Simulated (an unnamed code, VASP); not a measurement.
**One calculation of SrH2O2, two programs**

INCAR

```
PREC = Accurate
ENCUT = 520
EDIFF = 1E-8
ISMEAR = -1
SIGMA = 0.02
LREAL = Auto
LASPH = True
NELM = 80
ALGO = Normal
ISIF = 2
LWAVE = False
LCHARG = False
GGA = PE
LEFG = True
NBANDS = 64
```

The input KPOINTS:

```
Automatic mesh
0
Gamma
  2 5 4
```

File POSCAR:

```
SrH2O2
1.0
    9.8383944900      0.0000000000      0.0000000000
    0.0000000000      3.9129556800      0.0000000000
    0.0000000000      0.0000000000      6.0105667700
Sr H O
4 8 8
Direct
    0.3404774400      0.7500000000      0.6024255800
    0.6595225600      0.2500000000      0.3975744200
    0.1595225600      0.2500000000      0.1024255800
    0.8404774400      0.7500000000      0.8975744200
    0.0264680400      0.7500000000      0.3712567000
    0.9735319600      0.2500000000      0.6287433000
    0.4735319600      0.2500000000      0.8712567000
    0.5264680400      0.7500000000      0.1287433000
    0.4079263200      0.2500000000      0.1849316900
    0.5920736800      0.7500000000      0.8150683100
    0.0920736800      0.7500000000      0.6849316900
    0.9079263200      0.2500000000      0.3150683100
    0.6248086700      0.7500000000      0.1269216400
    0.3751913300      0.2500000000      0.8730783600
    0.8751913300      0.2500000000      0.6269216400
    0.1248086700      0.7500000000      0.3730783600
    0.3936538900      0.2500000000      0.3457250600
    0.6063461100      0.7500000000      0.6542749400
    0.1063461100      0.7500000000      0.8457250600
    0.8936538900      0.2500000000      0.1542749400
```

Input for the unnamed code:

```yaml
crystal:
  lattice:
    - [9.83839449, 0.0, 0.0]
    - [0.0, 3.91295568, 0.0]
    - [0.0, 0.0, 6.01056677]
  atoms:
    - { symbol: Sr, position: [0.34047744, 0.75, 0.60242558] }
    - { symbol: Sr, position: [0.65952256, 0.25, 0.39757442] }
    - { symbol: Sr, position: [0.15952256, 0.25, 0.10242558] }
    - { symbol: Sr, position: [0.84047744, 0.75, 0.89757442] }
    - { symbol: H, position: [0.02646804, 0.75, 0.3712567] }
    - { symbol: H, position: [0.97353196, 0.25, 0.6287433] }
    - { symbol: H, position: [0.47353196, 0.25, 0.8712567] }
    - { symbol: H, position: [0.52646804, 0.75, 0.1287433] }
    - { symbol: H, position: [0.40792632, 0.25, 0.18493169] }
    - { symbol: H, position: [0.59207368, 0.75, 0.81506831] }
    - { symbol: H, position: [0.09207368, 0.75, 0.68493169] }
    - { symbol: H, position: [0.90792632, 0.25, 0.31506831] }
    - { symbol: O, position: [0.62480867, 0.75, 0.12692164] }
    - { symbol: O, position: [0.37519133, 0.25, 0.87307836] }
    - { symbol: O, position: [0.87519133, 0.25, 0.62692164] }
    - { symbol: O, position: [0.12480867, 0.75, 0.37307836] }
    - { symbol: O, position: [0.39365389, 0.25, 0.34572506] }
    - { symbol: O, position: [0.60634611, 0.75, 0.65427494] }
    - { symbol: O, position: [0.10634611, 0.75, 0.84572506] }
    - { symbol: O, position: [0.89365389, 0.25, 0.15427494] }
kpoints:
  mp_grid: { grid: [2, 5, 4] }
scf:
  occupations: { method: fermi_dirac, width: 0.02 }
hamiltonian:
  xc: pbe
  pseudopotentials: { kind: paw, frozen_core: stored }
output:
  forces: true
  stress: true
  populations: true
  efg:
    quadrupole_moments_barn: { Sr: 0.305, H: 0.00285783, O: -0.02558 }
    contact_densities: true
```

Alike in both runs: task electric field gradients; functional PBE; k mesh 2 × 5 × 4; occupations fermi-dirac, width 0.02 eV; no spin polarisation.

|  | VASP | unnamed code |
| --- | --- | --- |
| version | VASP 6.6.1 | unnamed code |
| potentials or method | VASP PAW PBE potentials, release 64 (Sr_sv, H, O) | plane-wave PAW, scalar-relativistic |
| plane-wave cutoff (eV) | 520 | 420 |
| valence electrons in the cell | 96 | 96 |

```tsv
	VASP	unnamed code	unnamed code less VASP
gap on the k mesh at the Fermi level (eV)	4.22	4.24	+0.022
pressure (GPa)	2.5	2.1	-0.38
largest component of the traceless stress (GPa)	0.73	0.50	-0.222
rms of the force components (eV/Å)	0.193	0.138	-0.0553
Vzz of the field gradient on the site that differs most (V/Å²)	129.4	134.4	+5.02
```

Atom by atom the forces differ by 0.058 eV/Å (rms over components). The functional is the same, so the differences come from potentials, cutoffs and numerics. The unnamed code warned: «gradients_without_spin_orbit».

Caveats: an odd mesh through Γ misses points on the zone boundary, where band edges often lie.

Cost of the runs:

- unnamed code: 10 s of wall time on 1 thread of an AMD EPYC 9R45 (Zen 5), started by `dft run input.yaml --threads 1 --pin off --max-ram 2560MiB --backend cpu --events-out ev --progress --plain --runs-dir out`.

Each run was timed once on a shared host, so it is rough. A run may also have computed things that aren't shown. The unnamed code was a development build. These times show the scale of the cost.
